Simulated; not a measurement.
Ti as a strained film

All numbers below come from DFT PBE, scalar-relativistic, plane waves, PAW. Settings: 420 eV cutoff, 12×12×18 k-mesh, Gaussian smearing of 0.10 eV, no spin polarisation.

Reference structure (relaxed):

```
Ti
1.0
     4.57954    0.00000    0.00000
    -2.28977    3.96599    0.00000
     0.00000    0.00000    2.83217
Ti
3
Direct
  0.00000 0.00000 0.00000
  0.33333 0.66667 0.50000
  0.66667 0.33333 0.50000
```

The a-b plane is strained alike in both directions, as on a substrate, while c and the atoms relax within the symmetry that the strain leaves. Stress is positive in compression; energies are free energies at the smearing used, per atom. In a metal the modulus and the response of c depend on the k mesh and the smearing, and in simple metals such as Al they can be off by tens of per cent.

| strain (%) | c (Å) | σ in plane (GPa) | ΔE (meV/atom) |
| --- | --- | --- | --- |
| -3.0 | 2.8719 | 8.33 | 25.79 |
| -2.0 | 2.8574 | 5.42 | 11.30 |
| -1.0 | 2.8441 | 2.64 | 2.79 |
| +0.0 | 2.8322 | -0.01 | 0.00 |
| +1.0 | 2.8202 | -2.49 | 2.70 |
| +2.0 | 2.8097 | -4.85 | 10.65 |
| +3.0 | 2.7999 | -7.07 | 23.63 |

Question: Get the biaxial modulus twice, from the stresses and from the energies of the innermost pair.

Answer: From stress: M = −Δσ/Δε = (2.64 − (-2.49)) / 0.020 = 257 GPa. Two in-plane directions each store σε/2, so the energy density is Mε²: M = (mean ΔE)/(V ε²) = 2.74 meV / (17.146 Å³ × 0.010²) × 0.16022 GPa Å³/meV = 256 GPa. The two agree.

Question: How well does Mε², with M from the stresses, predict the outermost points?

Answer: 24.7 meV predicted against 25.8 computed at -3.0 %; 24.7 meV predicted against 23.6 computed at +3.0 %. The departures hold terms beyond second order and the noise of the energies.

Question: How does c respond, and up to what thickness can a film with 1 % or 2 % misfit stay coherent on a thick substrate?

Answer: c answers with ε_c = −0.42 ε. In an isotropic solid that ratio is 2ν/(1 − ν), so ν = r/(2 + r) = 0.17. A film of thickness h stores Mε²h per area, 25.7 mJ/m² per nm at 1 %. The Matthews–Blakeslee balance for pure edge misfit dislocations, h = b/(8πf(1 + ν)) × (ln(h/b) + 1), with b taken as the in-plane vector a = 4.58 Å, solved by iteration, gives 5.4 nm at f = 1 % and 1.9 nm at 2 %. This is an isotropic estimate in which the moduli cancel; the real Burgers vector, glide system, anisotropy and slow kinetics can shift it by a factor of a few, mostly upward.

This form isn't the element's structure at ambient conditions.

Cost: 7 runs of about 5.8 core-minutes in all, on Intel Xeon Platinum 8375C (Ice Lake) (shared hosts).